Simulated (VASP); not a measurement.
## VASP 6.6.1, PBE single-point calculation, Cu2O (strained database structure)

INCAR

```
NSW = 0
PREC = Accurate
LASPH = .TRUE.
ENCUT = 520
NELM = 120
NBANDS = 37
ISMEAR = -1
LREAL = .FALSE.
ISIF = 2
SIGMA = 0.02
GGA = PE
IBRION = -1
LWAVE = .FALSE.
EDIFF = 1E-7
LCHARG = .FALSE.
```

KPOINTS

```
KPOINTS created by Atomic Simulation Environment
0
Gamma
6 6 6
0 0 0
```

KPOINTS_OPT

```
special points
4
Reciprocal
0.0000000000 0.0000000000 0.0000000000 1
0.0000000000 0.5000000000 0.0000000000 1
0.5000000000 0.5000000000 0.0000000000 1
0.5000000000 0.5000000000 0.5000000000 1
```

POSCAR

```
Cu O
 1.0000000000000000
     4.2460802981999999    0.0000000000000000    0.0000000000000000
     0.0000000000000000    4.2460802981999999    0.0000000000000000
     0.0000000000000000    0.0000000000000000    4.1186978891999999
 Cu  O
   4   2
Cartesian
  1.0615200745500000  1.0615200745500000  3.0890234168999999
  3.1845602236500001  1.0615200745500000  1.0296744723000000
  1.0615200745500000  3.1845602236500001  1.0296744723000000
  3.1845602236500001  3.1845602236500001  3.0890234168999999
  2.1230401490999999  2.1230401490999999  2.0593489446000000
  0.0000000000000000  0.0000000000000000  0.0000000000000000
```

VASP ran with the recommended PBE PAW datasets (56 valence electrons in the cell).

Command

```
mpirun -np 1 vasp_std
```

OSZICAR

```
N       E                     dE             d eps       ncg     rms          rms(c)
DAV:   1     0.542405896045E+03    0.54241E+03   -0.24911E+04  2976   0.241E+03
DAV:   2     0.591242432009E+02   -0.48328E+03   -0.45942E+03  2980   0.456E+02
DAV:   3    -0.279615071603E+02   -0.87086E+02   -0.82849E+02  3604   0.215E+02
DAV:   4    -0.332899321884E+02   -0.53284E+01   -0.52544E+01  4275   0.609E+01
DAV:   5    -0.333444706899E+02   -0.54539E-01   -0.54517E-01  3936   0.718E+00    0.187E+01
DAV:   6    -0.301730283594E+02    0.31714E+01   -0.51789E+01  3969   0.135E+02    0.121E+01
DAV:   7    -0.270756709335E+02    0.30974E+01   -0.13543E+01  3865   0.857E+01    0.311E+00
DAV:   8    -0.271481717401E+02   -0.72501E-01   -0.14375E+00  3569   0.685E+00    0.166E+00
DAV:   9    -0.271258709572E+02    0.22301E-01   -0.76860E-02  4045   0.372E+00    0.583E-01
DAV:  10    -0.271205898136E+02    0.52811E-02   -0.31043E-02  3987   0.264E+00    0.256E-01
DAV:  11    -0.271197825693E+02    0.80724E-03   -0.52414E-03  4696   0.866E-01    0.689E-02
DAV:  12    -0.271197283829E+02    0.54186E-04   -0.80775E-04  4065   0.284E-01    0.163E-02
DAV:  13    -0.271197345184E+02   -0.61354E-05   -0.68729E-05  4009   0.126E-01    0.691E-03
DAV:  14    -0.271197341368E+02    0.38155E-06   -0.88233E-06  4047   0.521E-02    0.240E-03
DAV:  15    -0.271197339596E+02    0.17721E-06   -0.17510E-06  4102   0.121E-02    0.126E-03
DAV:  16    -0.271197339322E+02    0.27447E-07   -0.96455E-08  1805   0.436E-03
   1 F= -.27119734E+02 E0= -.27119734E+02  d E =-.304346E-08
       N       E                     dE             ncg
DAV:   1     0.629272581477E+04   -0.26002E+04      296
DAV:   2     0.442454053315E+04   -0.18682E+04      296
DAV:   3     0.410682166794E+04   -0.31772E+03      369
DAV:   4     0.408630368124E+04   -0.20518E+02      395
DAV:   5     0.408603616533E+04   -0.26752E+00      398
DAV:   6     0.408603367642E+04   -0.24889E-02      379
DAV:   7     0.408603358745E+04   -0.88968E-04      390
DAV:   8     0.408603358314E+04   -0.43094E-05      315
DAV:   9     0.408603358289E+04   -0.25194E-06      286
DAV:  10     0.408603358287E+04   -0.13092E-07      219
```

From OUTCAR

```
k-points           NKPTS =     40   k-points in BZ     NKDIM =     40   number of bands    NBANDS=     37

   NELECT =      56.0000    total number of electrons

   dimension x,y,z NGX =    32 NGY =   32 NGZ =   32
   dimension x,y,z NGXF=    64 NGYF=   64 NGZF=   64

  energy-cutoff  :      520.00
  volume of cell :       74.26
      direct lattice vectors                 reciprocal lattice vectors
     4.246080298  0.000000000  0.000000000     0.235511326  0.000000000  0.000000000
     0.000000000  4.246080298  0.000000000     0.000000000  0.235511326  0.000000000
     0.000000000  0.000000000  4.118697889     0.000000000  0.000000000  0.242795181

 k-points in reciprocal lattice and weights: KPOINTS created by Atomic Simulation Env
   0.00000000  0.00000000  0.00000000       0.005
   0.16666667  0.00000000  0.00000000       0.019
   0.33333333  0.00000000  0.00000000       0.019
   0.50000000  0.00000000  0.00000000       0.009
   0.16666667  0.16666667  0.00000000       0.019
   0.33333333  0.16666667  0.00000000       0.037
   0.50000000  0.16666667  0.00000000       0.019
   0.33333333  0.33333333  0.00000000       0.019
   ...

 E-fermi :   5.5802

 k-point     1 :       0.0000    0.0000    0.0000
  band No.  band energies     occupation
      1     -15.2615      2.00000
      2     -14.4432      2.00000
      3      -2.4042      2.00000
      4      -2.4042      2.00000
      5      -2.2737      2.00000
      6       0.1145      2.00000
      7       0.1783      2.00000
      8       0.1783      2.00000
      9       0.2551      2.00000
     10       2.0101      2.00000
     11       2.0183      2.00000
     12       2.1368      2.00000
     13       2.1368      2.00000
     14       2.1857      2.00000
     15       3.0467      2.00000
     16       3.1291      2.00000
     17       3.1843      2.00000
     18       3.1843      2.00000
     19       3.2583      2.00000
     20       3.3645      2.00000
     21       3.3647      2.00000
     22       3.3647      2.00000
     23       3.5573      2.00000
     24       3.5573      2.00000
     25       3.5865      2.00000
     26       5.2121      2.00000
     27       5.2121      2.00000
     28       5.2885      2.00000
     29       5.8697      0.00000
     30       6.2094      0.00000
     31       6.4992      0.00000
     32      13.2867      0.00000
     33      13.2867      0.00000
     34      13.7424      0.00000
     35      14.5750      0.00000
     36      14.5750      0.00000
     37      14.9414      0.00000

 k-point     2 :       0.1667    0.0000    0.0000
  band No.  band energies     occupation
      1     -15.2068      2.00000
      2     -14.4977      2.00000
      3      -2.3236      2.00000
      4      -2.2948      2.00000
      5      -2.1696      2.00000
      6      -0.4277      2.00000
      7      -0.1010      2.00000
      8      -0.0259      2.00000
      9       0.5720      2.00000
     10       2.0651      2.00000
     11       2.1369      2.00000
     12       2.1805      2.00000
     13       2.3452      2.00000
     14       2.3854      2.00000
     15       3.0439      2.00000
     16       3.1226      2.00000
     17       3.1395      2.00000
     18       3.2419      2.00000
     19       3.2626      2.00000
     20       3.2829      2.00000
     21       3.4114      2.00000
     22       3.4226      2.00000
     23       3.4348      2.00000
     24       3.5356      2.00000
     25       3.5616      2.00000
     26       4.2633      2.00000
     27       5.1451      2.00000
     28       5.2104      2.00000
     29       6.1132      0.00000
     30       6.8551      0.00000
     31       7.3231      0.00000
     32      12.8211      0.00000
     33      13.1536      0.00000
     34      13.2550      0.00000
     35      13.5845      0.00000
     36      13.9747      0.00000
     37      14.3638      0.00000

 k-point     3 :       0.3333    0.0000    0.0000
  band No.  band energies     occupation
      1     -15.0572      2.00000
      2     -14.6474      2.00000
      3      -2.0765      2.00000
      4      -1.9959      2.00000
      5      -1.8918      2.00000
      6      -1.0811      2.00000
      7      -0.6463      2.00000
      8      -0.5727      2.00000
      9       1.0247      2.00000
     10       2.0344      2.00000
     11       2.2265      2.00000
     12       2.4639      2.00000
     13       2.6869      2.00000
     14       2.7122      2.00000
     15       2.8730      2.00000
     16       2.9398      2.00000
     17       3.0257      2.00000
     18       3.1840      2.00000
     19       3.1976      2.00000
     20       3.2054      2.00000
     21       3.3241      2.00000
     22       3.3662      2.00000
     23       3.4665      2.00000
     24       3.4849      2.00000
     25       3.7306      2.00000
     26       3.7573      2.00000
     27       4.9657      2.00000
     28       5.0015      2.00000
     29       6.7718      0.00000
     30       7.9378      0.00000
     31       8.0553      0.00000
     32      11.2755      0.00000
     33      12.8926      0.00000
     34      12.9702      0.00000
     35      13.1111      0.00000
     36      13.3857      0.00000
     37      13.5997      0.00000

 k-point     4 :       0.5000    0.0000    0.0000
  band No.  band energies     occupation
      1     -14.8524      2.00000
      2     -14.8524      2.00000
      3      -1.6955      2.00000
      4      -1.6955      2.00000
      5      -1.6566      2.00000
      6      -1.6566      2.00000
      7      -0.9614      2.00000
      8      -0.9614      2.00000
      9       1.5861      2.00000
     10       1.5861      2.00000
     11       2.5005      2.00000
     12       2.5005      2.00000
     13       2.6928      2.00000
     14       2.6928      2.00000
     15       2.9168      2.00000
     16       2.9168      2.00000
     17       3.0548      2.00000
     18       3.0548      2.00000
     19       3.0681      2.00000
     20       3.0681      2.00000
     21       3.2567      2.00000
     22       3.2567      2.00000
     23       3.4595      2.00000
     24       3.4595      2.00000
     25       3.9667      2.00000
     26       3.9667      2.00000
     27       4.8318      2.00000
     28       4.8318      2.00000
     29       7.5919      0.00000
     30       7.5919      0.00000
     31       9.4741      0.00000
     32       9.4741      0.00000
     33      12.7985      0.00000
     34      12.7985      0.00000
     35      13.2715      0.00000
     36      13.2715      0.00000
     37      14.5934      0.00000

 k-point     5 :       0.1667    0.1667    0.0000
  band No.  band energies     occupation
      1     -15.1581      2.00000
      2     -14.5435      2.00000
      3      -2.4227      2.00000
      4      -2.0836      2.00000
      5      -2.0281      2.00000
      6      -0.8483      2.00000
      7      -0.2226      2.00000
      8      -0.0688      2.00000
      9       0.6954      2.00000
     10       2.1153      2.00000
     11       2.1894      2.00000
     12       2.2656      2.00000
     13       2.3948      2.00000
     14       2.5342      2.00000
     15       3.0301      2.00000
     16       3.1025      2.00000
     17       3.1201      2.00000
     18       3.1674      2.00000
     19       3.2974      2.00000
     20       3.3521      2.00000
     21       3.3623      2.00000
     22       3.3818      2.00000
     23       3.4207      2.00000
     24       3.4631      2.00000
     25       3.5581      2.00000
     26       4.1616      2.00000
     27       4.7797      2.00000
     28       5.1361      2.00000
     29       6.3369      0.00000
     30       7.4488      0.00000
     31       7.6650      0.00000
     32      11.9819      0.00000
     33      12.0363      0.00000
     34      13.4636      0.00000
     35      13.7642      0.00000
     36      14.1200      0.00000
     37      14.2601      0.00000

 ...

  Total        4.4608958      4.4608958      4.5900758      0.0000000     -0.0000000      0.0000000
  in kB       96.2490211     96.2490211     99.0362301      0.0000000     -0.0000000      0.0000000
  external PRESSURE =      97.1780907 kB  Pullay stress =       0.0000000 kB

 POSITION                                       TOTAL-FORCE (eV/Angst)
 -----------------------------------------------------------------------------------
      1.06152      1.06152      3.08902         0.000000      0.000000     -0.000000
      3.18456      1.06152      1.02967        -0.000000      0.000000      0.000000
      1.06152      3.18456      1.02967        -0.000000     -0.000000     -0.000000
      3.18456      3.18456      3.08902         0.000000      0.000000      0.000000
      2.12304      2.12304      2.05935        -0.000000     -0.000000      0.000000
      0.00000      0.00000      0.00000        -0.000000     -0.000000      0.000000
 -----------------------------------------------------------------------------------
    total drift:                               -0.000000      0.000000     -0.000000

  FREE ENERGIE OF THE ION-ELECTRON SYSTEM (eV)
  ---------------------------------------------------
  free  energy   TOTEN  =       -27.1197339322 eV

  energy  without entropy=      -27.1197339291  energy(sigma->0) =      -27.11973393
```

| Item | Value |
| --- | --- |
| gap between bands v and c | 0.58 eV |
| least direct gap | 0.58 eV |
| pressure | 9.7 GPa |

Band v is the last that the valence electrons fill when counted band by band, and c is the next.

The run took about 90 s on one core of a shared host (Intel Xeon Platinum 8488C) and held 0.26 GiB at most.
